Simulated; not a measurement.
# SiO2: random displacements

Method: DFT PBEsol, scalar-relativistic, plane waves, PAW. The runs took a 420 eV cutoff, a Γ-centred 4×4×4 mesh and Gaussian smearing (0.05 eV). No spin polarisation. Energies are free energies at this smearing, counted from the undisturbed cell; pressure is positive in compression.

Zero of the scan (relaxed at this level; this form isn't the usual structure):

```
Si O
1.0
     3.76540   -8.12846    0.00000
     3.76540    8.12846    0.00000
     0.00000    0.00000    5.25142
Si O
6 12
Direct
  0.01028 0.40261 0.25000
  0.40261 0.01028 0.75000
  0.59739 0.98972 0.25000
  0.98972 0.59739 0.75000
  0.44302 0.55698 0.25000
  0.55698 0.44302 0.75000
  0.00000 0.50000 0.50000
  0.50000 0.00000 0.50000
  0.50000 0.00000 0.00000
  0.00000 0.50000 0.00000
  0.20998 0.43627 0.25000
  0.43627 0.20998 0.75000
  0.56373 0.79002 0.25000
  0.79002 0.56373 0.75000
  0.83073 0.16927 0.25000
  0.16927 0.83073 0.75000
  0.50000 0.50000 0.00000
  0.50000 0.50000 0.50000
```

The atoms are displaced (Å, in the unstrained cell):

```csv
atom,ux,uy,uz
Si1,-0.323,-0.085,-0.086
Si2,-0.075,-0.195,-0.068
Si3,0.169,-0.043,-0.587
Si4,-0.239,-0.151,0.114
Si5,-0.137,0.216,-0.104
Si6,0.287,-0.093,-0.121
O7,0.174,-0.055,0.047
O8,0.128,-0.308,-0.062
O9,-0.232,0.355,0.103
O10,-0.162,0.290,0.326
O11,0.062,-0.194,-0.050
O12,-0.093,0.063,0.123
O13,0.062,0.204,0.009
O14,0.014,-0.150,-0.012
O15,-0.144,-0.057,0.310
O16,0.313,0.184,0.093
O17,0.109,0.083,0.147
O18,0.086,-0.062,-0.181
```

Strain (Voigt, engineering shear): (0.0111, -0.0124, -0.0117, -0.0229, -0.0037, -0.0116).

**Question.** What are the energy change, the stress and the forces?

**Answer.** ΔE = 1207.3 meV/atom; stress (xx, yy, zz, yz, xz, xy; compression positive) (24.88, 9.09, 2.75, -1.74, 1.10, -17.20) GPa; gap on the mesh 0.19 eV.
| atom | Fx (eV/Å) | Fy | Fz |
| --- | --- | --- | --- |
| Si1 | 9.98 | 0.40 | 3.58 |
| Si2 | 8.76 | 0.76 | -8.45 |
| Si3 | -5.72 | 0.53 | 5.48 |
| Si4 | 6.85 | -1.30 | -0.55 |
| Si5 | 33.13 | -14.06 | 2.83 |
| Si6 | -13.45 | 8.78 | 0.66 |
| O7 | -1.93 | -3.12 | -1.88 |
| O8 | -0.99 | 3.45 | 3.74 |
| O9 | 2.60 | -3.79 | 4.77 |
| O10 | -0.91 | -1.77 | -0.65 |
| O11 | -34.13 | 18.38 | 1.07 |
| O12 | 5.01 | -0.15 | -1.54 |
| O13 | -2.97 | -2.82 | -2.57 |
| O14 | 3.74 | -0.29 | 0.10 |
| O15 | 0.50 | -2.08 | -0.94 |
| O16 | -13.51 | 2.78 | -0.07 |
| O17 | 2.04 | -5.35 | -8.70 |
| O18 | 1.00 | -0.37 | 3.12 |

Cost: 1 run of about 1.4 core-minutes, on Arm Neoverse V2 (shared hosts).